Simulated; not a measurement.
Straining CoH

Computed with DFT PBE, scalar-relativistic, plane waves, PAW. (420 eV cutoff, 16×16×12 k-mesh, Gaussian smearing of 0.10 eV, collinear spin)

Reference structure (relaxed):

```
Co H
1.0
     1.85085    1.85085    0.00000
    -1.85085    1.85085    0.00000
     0.00000    0.00000    3.70170
Co H
2 2
Direct
  0.00000 0.00000 0.00000
  0.50000 0.50000 0.50000
  0.50000 0.50000 0.00000
  0.00000 0.00000 0.50000
```

Deformation: shear that moves c along a by the strain times its height over the a-b plane, the cell held and the atoms relaxed, all within the symmetry that the strain leaves. Energies are extrapolated to zero smearing. On this cell's mesh the reference holds a stress of up to 0.14 GPa.

Problem. Give the structure at +9.0 %.

Solution.
```
Co H
1.0
     1.85085    1.85085    0.00000
    -1.85085    1.85085    0.00000
     0.23557    0.23557    3.70170
Co H
2 2
Direct
  0.00000 0.00000 0.00000
  0.50000 0.50000 0.50000
  0.50000 0.50000 0.00000
  0.00000 0.00000 0.50000
```
Space group C2/m (12), 19.0 meV/atom over the relaxed crystal.

Timing: 6 of the runs behind this (PBE single point; inputs of 4 atoms) took 41 s to 1.7 min of wall time each (median 95 s), on one thread (processor not recorded). The program was a development build.
